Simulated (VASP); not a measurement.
# Li2O (Fm-3m) in VASP: single point with HSE06

Aim: the single point of Li2O with HSE06.

Program: VASP 6.6.1. These are calculated values, not measurements. Logs are shortened: lines on timing, memory, paths and dates and some standing lists are left out, and cuts for length are marked.

### 1 The cell of the first run

The structure is cubic, space group Fm-3m (No. 225). Conventional cell: a = 4.610 Å, b = 4.610 Å, c = 4.610 Å, α = 90.00°, β = 90.00°, γ = 90.00°. Li (site symmetry -43m) has 4 O at 2.00 Å and 6 Li at 2.30 to 2.31 Å within 2.6 Å. Within 2.6 Å of O (site symmetry m-3m) lie 8 Li at 2.00 Å.

### 2 Single point, HSE06

The input, POSCAR:

```
Li2O
1.0
    0.0000000000      2.3050000000      2.3050000000
    2.3050000000      0.0000000000      2.3050000000
    2.3050000000      2.3050000000      0.0000000000
Li O
2 1
Direct
    0.2500000000      0.2500000000      0.2500000000
    0.7500000000      0.7500000000      0.7500000000
    0.0000000000      0.0000000000      0.0000000000
```

The input, INCAR.step1:

```
SYSTEM = Li2O
ALGO = Normal ; EDIFF = 1E-5
ENCUT = 520 ; GGA = PE
ISIF = 2 ; ISMEAR = 0
LASPH = .True. ; LREAL = .False.
LUSENCCL = .False. ; LWAVE = .True.
NBANDS = 13 ; NELM = 80
PREC = Accurate ; SIGMA = 0.01
```

The input, INCAR.step2:

```
SYSTEM = Li2O
ALGO = Normal ; EDIFF = 1E-6
ENCUT = 520 ; GGA = PE
HFSCREEN = 0.2079 ; ISIF = 2
ISMEAR = 0 ; ISTART = 1
LASPH = .True. ; LCHARG = .True.
LELF = .True. ; LHFCALC = .True.
LREAL = .False. ; LUSENCCL = .False.
LVHAR = .True. ; LWAVE = .False.
NBANDS = 13 ; NELM = 80
PREC = Accurate ; PRECFOCK = Normal
SIGMA = 0.01
```

The input, KPOINTS:

```
k-points
0
Gamma
  6 6 6
  0 0 0
```

Potentials or basis: VASP PAW PBE potentials, release 64 (Li_sv, O).

Run with:

```console
cat potpaw_PBE.64/Li_sv/POTCAR potpaw_PBE.64/O/POTCAR > POTCAR
cp INCAR.step1 INCAR
mpirun -np 1 vasp_std > vasp.out
cp INCAR.step2 INCAR
mpirun -np 1 vasp_std > vasp.out
```

OUTCAR:

```text
SYSTEM = Li2O
   EDIFF = 1E-6
   ENCUT = 520
   GGA = PE
   HFSCREEN = 0.2079
   ISIF = 2
   ISMEAR = 0
   ISTART = 1
   LASPH = .True.
   LHFCALC = .True.
   LREAL = .False.
   NELM = 80
   PREC = Accurate
   PRECFOCK = Normal

 ion  position               nearest neighbor table
   1  0.250  0.250  0.250-   3 2.00   3 2.00   3 2.00   3 2.00   2 2.31   2 2.31   2 2.31   2 2.31
                             2 2.31   2 2.31
   2  0.750  0.750  0.750-   3 2.00   3 2.00   3 2.00   3 2.00   1 2.31   1 2.31   1 2.31   1 2.31
                             1 2.31   1 2.31
   3  0.000  0.000  0.000-   1 2.00   2 2.00   2 2.00   2 2.00   2 2.00   1 2.00   1 2.00   1 2.00

  LATTYP: Found a face centered cubic cell.
 ALAT       =     4.6100000000

  Lattice vectors:

 A1 = (   0.0000000000,   2.3050000000,   2.3050000000)
 A2 = (   2.3050000000,   0.0000000000,   2.3050000000)
 A3 = (   2.3050000000,   2.3050000000,   0.0000000000)

Analysis of symmetry for initial positions (statically):
=====================================================================
 Subroutine PRICEL returns:
 Original cell was already a primitive cell.

 Routine SETGRP: Setting up the symmetry group for a
 face centered cubic supercell.

 Subroutine GETGRP returns: Found 48 space group operations
 (whereof 48 operations were pure point group operations)
 out of a pool of 48 trial point group operations.

The static configuration has the point symmetry O_h .

Analysis of symmetry for dynamics (positions and initial velocities):
=====================================================================
 Subroutine PRICEL returns:
 Original cell was already a primitive cell.

 Routine SETGRP: Setting up the symmetry group for a
 face centered cubic supercell.

 Subroutine GETGRP returns: Found 48 space group operations
 (whereof 48 operations were pure point group operations)
 out of a pool of 48 trial point group operations.

The dynamic configuration has the point symmetry O_h .

 Subroutine INISYM returns: Found 48 space group operations
 (whereof 48 operations are pure point group operations),
 and found     1 'primitive' translations

----------------------------------------------------------------------------------------

                                     Primitive cell

  volume of cell :      24.4930

  direct lattice vectors                    reciprocal lattice vectors
     0.000000000  2.305000000  2.305000000    -0.216919740  0.216919740  0.216919740
     2.305000000  0.000000000  2.305000000     0.216919740 -0.216919740  0.216919740
     2.305000000  2.305000000  0.000000000     0.216919740  0.216919740 -0.216919740

  length of vectors
     3.259762261  3.259762261  3.259762261     0.375716010  0.375716010  0.375716010

  position of ions in fractional coordinates (direct lattice)
     0.250000000  0.250000000  0.250000000
     0.750000000  0.750000000  0.750000000
     0.000000000  0.000000000  0.000000000

  ion indices of the primitive-cell ions
   primitive index   ion index
                 1           1
                 2           2
                 3           3

----------------------------------------------------------------------------------------

 KPOINTS: k-points

Automatic generation of k-mesh.
 Grid dimensions read from file:
 generate k-points for:    6    6    6

 Generating k-lattice:

  Cartesian coordinates                     Fractional coordinates (reciprocal lattice)
    -0.036153290  0.036153290  0.036153290     0.166666667  0.000000000  0.000000000
     0.036153290 -0.036153290  0.036153290     0.000000000  0.166666667  0.000000000
     0.036153290  0.036153290 -0.036153290     0.000000000  0.000000000  0.166666667

  Length of vectors
     0.062619335  0.062619335  0.062619335

  Shift w.r.t. Gamma in fractional coordinates (k-lattice)
     0.000000000  0.000000000  0.000000000

 Subroutine IBZKPT returns following result:
 ===========================================

 Found     16 irreducible k-points:

 Following reciprocal coordinates:
            Coordinates               Weight
  0.000000  0.000000  0.000000      1.000000
  0.166667  0.000000  0.000000      8.000000
  0.333333  0.000000  0.000000      8.000000
  0.500000  0.000000  0.000000      4.000000
  0.166667  0.166667  0.000000      6.000000
  0.333333  0.166667  0.000000     24.000000
[... 8 lines left out ...]
 -0.333333  0.333333  0.166667     24.000000
 -0.333333  0.500000  0.166667     12.000000
   k-points           NKPTS =     16   k-points in BZ     NKDIM =    216   number of bands    NBANDS=     13
   number of dos      NEDOS =    301   number of ions     NIONS =      3
   total plane-waves  NPLWV =  13824
   dimension x,y,z NGX =    24 NGY =   24 NGZ =   24
   dimension x,y,z NGXF=    48 NGYF=   48 NGZF=   48
   ions per type =               2   1
   NGX,Y,Z   is equivalent  to a cutoff of  12.24, 12.24, 12.24 a.u.
   NGXF,Y,Z  is equivalent  to a cutoff of  24.48, 24.48, 24.48 a.u.
 SYSTEM =  Li2O
   PREC   = accura    normal or accurate (medium, high low for compatibility)
   ISTART =      1    job   : 0-new  1-cont  2-samecut
   ICHARG =      0    charge: 1-file 2-atom 10-const
   ISPIN  =      1    spin polarized calculation?
   LNONCOLLINEAR =      F non collinear calculations
   LSORBIT =      F    spin-orbit coupling
   LASPH  =      T    aspherical Exc in radial PAW
   ENCUT  =  520.0 eV  38.22 Ry    6.18 a.u.   6.06  6.06  6.06*2*pi/ulx,y,z
   NELM   =     80;   NELMIN=  2; NELMDL=  0     # of ELM steps
   EDIFF  = 0.1E-05   stopping-criterion for ELM
   LREAL  =      F    real-space projection
   EDIFFG = 0.1E-04   stopping-criterion for IOM
   NSW    =      0    number of steps for IOM
   IBRION =     -1    ionic relax: 0-MD 1-quasi-New 2-CG
   NFREE  =      0    steps in history (QN), initial steepest desc. (CG)
   ISIF   =      2    stress and relaxation
   ISYM   =      3    0-nonsym 1-usesym 2-fastsym
   POTIM  = 0.5000    time-step for ionic-motion
   TEBEG  =    0.0;   TEEND  =   0.0 temperature during run
   PSTRESS=    0.0 pullay stress
   NELECT =      12.0000    total number of electrons
   NUPDOWN=      -1.0000    fix difference up-down
   EMIN   =  10.00;   EMAX   =-10.00  energy-range for DOS
   EFERMI =   0.00;   METHOD = LEGACY
   ISMEAR =     0;   SIGMA  =   0.01  broadening in eV -4-tet -1-fermi 0-gaus
   EFERMI_NEDOS =   21; number of points for ismear=-14 and -15
   IALGO  =     38    algorithm
   IMIX   =      1    mixing-type and parameters
     AMIX     =   0.40;   BMIX     =  1.00
     AMIX_MAG =   1.60;   BMIX_MAG =  1.00
  volume/ion in A,a.u.               =       8.16        55.10
  Fermi-wavevector in a.u.,A,eV,Ry     =   1.290588  2.438858 22.662103  1.665618
  Thomas-Fermi vector in A             =   2.422410
   LORBIT       =      0    0 simple, 1 ext, 2 COOP (PROOUT), +10 PAW based schemes
   GGA     = PE    functional components
   LHFCALC =     T    Hartree Fock is set to
   PRECFOCK=normal    Normal, Fast or Accurate (Low or Medium for compatibility)
   ENCUT4O =  -1.0   cutoff for four orbital integrals eV
   NKREDX  =     1    reduce k-point grid by
   NKREDY  =     1    reduce k-point grid by
   NKREDZ  =     1    reduce k-point grid by
   AEXX    =    0.2500 exact exchange contribution
   HFSCREEN=    0.2079 screening length (either q_TF or 0.3 A-1)
   HFSCREENC=   0.2079 screening length for correlation (either q_TF or 0.3 A-1)
   ENCUTFOCK=  -1.0 apply spherical cutoff to Coloumb kernel
   IVDW    =     0    specifies the selected vdW correction
   LEPSILON=     F    determine dielectric tensor
   LRPA    =     F    only Hartree local field effects (RPA)
 non-spin polarized calculation
 Gauss-broadening in eV      SIGMA  =   0.01
  energy-cutoff  :      520.00
  volume of cell :       24.49
 maximum number of plane-waves:       680
  NGX = 20; NGY = 20; NGZ = 20

 number of electron      11.9999977 magnetization

 Free energy of the ion-electron system (eV)
  ---------------------------------------------------
  ext. energy  EPLUGINS =         0.00000000
  ---------------------------------------------------
  free energy    TOTEN  =       -16.69605166 eV

  energy without entropy =      -16.69605166  energy(sigma->0) =      -16.69605166

 E-fermi :   0.3265     XC(G=0):  -8.0534

 val. band max:        0.1587950615   @ k =   0.0000   0.0000   0.0000
 cond. band min:       6.7378714086   @ k =   0.5000   0.5000   0.0000
 fundamental gap:      6.5790763470
 Fermi energy:         0.3265013426

 k-point     1 :       0.0000    0.0000    0.0000
  band No.  band energies     occupation
      1     -45.3376      2.00000
      2     -44.9997      2.00000
      3     -16.7776      2.00000
      4       0.1588      2.00000
      5       0.1588      2.00000
      6       0.1588      2.00000
      7       7.1202      0.00000
      8      14.0022      0.00000
      9      14.0022      0.00000
     10      14.0022      0.00000
     11      21.1714      0.00000
     12      21.1714      0.00000
     13      21.1715      0.00000

 k-point     2 :       0.1667    0.0000    0.0000
  band No.  band energies     occupation
      1     -45.3112      2.00000
      2     -45.0189      2.00000
      3     -16.7185      2.00000
      4      -0.7230      2.00000
      5       0.0287      2.00000
      6       0.0287      2.00000
      7       7.8590      0.00000
      8      14.0466      0.00000
      9      14.3558      0.00000
     10      14.3558      0.00000
     11      19.3471      0.00000
     12      19.3471      0.00000
     13      22.0912      0.00000

 k-point     3 :       0.3333    0.0000    0.0000
  band No.  band energies     occupation
      1     -45.2419      2.00000
      2     -45.0735      2.00000
      3     -16.5913      2.00000
      4      -2.1742      2.00000
      5      -0.2116      2.00000
      6      -0.2116      2.00000
      7       9.5258      0.00000
      8      13.4045      0.00000
      9      14.3717      0.00000
     10      14.3717      0.00000
     11      19.3066      0.00000
     12      19.3066      0.00000
     13      24.0967      0.00000

 k-point     4 :       0.5000    0.0000    0.0000
  band No.  band energies     occupation
      1     -45.1540      2.00000
      2     -45.1539      2.00000
      3     -16.5226      2.00000
      4      -2.8058      2.00000
      5      -0.3231      2.00000
      6      -0.3231      2.00000
      7      11.3018      0.00000
      8      11.9276      0.00000
      9      14.0846      0.00000
     10      14.0846      0.00000
     11      20.2595      0.00000
     12      20.2595      0.00000
     13      25.3015      0.00000

 k-point     5 :       0.1667    0.1667    0.0000
  band No.  band energies     occupation
      1     -45.3044      2.00000
      2     -45.0232      2.00000
      3     -16.7006      2.00000
      4      -0.5035      2.00000
      5      -0.2490      2.00000
      6      -0.2490      2.00000
      7       7.8484      0.00000
      8      14.3394      0.00000
      9      14.3394      0.00000
     10      14.7885      0.00000
     11      17.0795      0.00000
     12      22.9474      0.00000
     13      22.9474      0.00000
[... 129 lines left out ...]
 k-point    14 :       0.5000    0.3333    0.1667
  band No.  band energies     occupation
      1     -45.2083      2.00000
      2     -45.0964      2.00000
      3     -16.5158      2.00000
      4      -1.9897      2.00000
      5      -1.1227      2.00000
      6      -0.6611      2.00000
      7       8.8971      0.00000
      8      13.1838      0.00000
      9      15.6404      0.00000
     10      16.1782      0.00000
     11      17.6216      0.00000
     12      22.2544      0.00000
     13      24.6171      0.00000

 k-point    15 :      -0.3333    0.3333    0.1667
  band No.  band energies     occupation
      1     -45.1498      2.00000
      2     -45.1498      2.00000
      3     -16.4720      2.00000
      4      -2.2161      2.00000
      5      -1.2024      2.00000
      6      -0.9633      2.00000
      7       9.4154      0.00000
      8      12.4873      0.00000
      9      15.9215      0.00000
     10      16.1656      0.00000
     11      19.9327      0.00000
     12      20.2814      0.00000
     13      25.5104      0.00000

 k-point    16 :      -0.3333    0.5000    0.1667
  band No.  band energies     occupation
      1     -45.1762      2.00000
      2     -45.1208      2.00000
      3     -16.4582      2.00000
      4      -1.6365      2.00000
      5      -1.5325      2.00000
      6      -1.3873      2.00000
      7       8.2486      0.00000
      8      13.5215      0.00000
      9      16.2051      0.00000
     10      16.8633      0.00000
     11      19.0483      0.00000
     12      22.2649      0.00000
     13      24.4375      0.00000

------------------------ aborting loop because EDIFF is reached ----------------------------------------

  FORCE on cell =-STRESS in cart. coord.  units (eV):
  Direction    XX          YY          ZZ          XY          YZ          ZX
  --------------------------------------------------------------------------------------
  -------------------------------------------------------------------------------------
  Total       -0.3355345     -0.3355345     -0.3355345     -0.0000000     -0.0000000      0.0000000
  in kB      -21.9485037    -21.9485037    -21.9485037     -0.0000000     -0.0000000      0.0000000
  external PRESSURE =     -21.9485037 kB  Pullay stress =       0.0000000 kB

 VOLUME and BASIS-vectors are now :
 -----------------------------------------------------------------------------
  energy-cutoff  :      520.00
  volume of cell :       24.49
      direct lattice vectors                 reciprocal lattice vectors
     0.000000000  2.305000000  2.305000000    -0.216919740  0.216919740  0.216919740
     2.305000000  0.000000000  2.305000000     0.216919740 -0.216919740  0.216919740
     2.305000000  2.305000000  0.000000000     0.216919740  0.216919740 -0.216919740

 POSITION                                       TOTAL-FORCE (eV/Angst)
 -----------------------------------------------------------------------------------
      1.15250      1.15250      1.15250        -0.000000     -0.000000     -0.000000
      3.45750      3.45750      3.45750         0.000000      0.000000      0.000000
      0.00000      0.00000      0.00000        -0.000000      0.000000      0.000000
 -----------------------------------------------------------------------------------
    total drift:                                0.000000      0.000000      0.000000

  FREE ENERGIE OF THE ION-ELECTRON SYSTEM (eV)
  ---------------------------------------------------
  free  energy   TOTEN  =       -16.6960516649 eV

  energy  without entropy=      -16.6960516649  energy(sigma->0) =      -16.69605166
```

It took 29 min on 1 × NVIDIA H100 80GB with 1 thread of AMD EPYC 7R13 (Zen 3), shared host; peak memory 1.2 GiB.

What came out:

```
Free energy            : -16.6961 eV
Band gap on the k mesh : 6.58 eV (least direct gap 6.96 eV)
```

Caveat: the cutoff is under 1.25 times the usual one of these potentials, so pressure, stress and relaxed cells hold a basis-set (Pulay) error; the PAW data sets were made with another functional, which shifts forces and pressure a little.
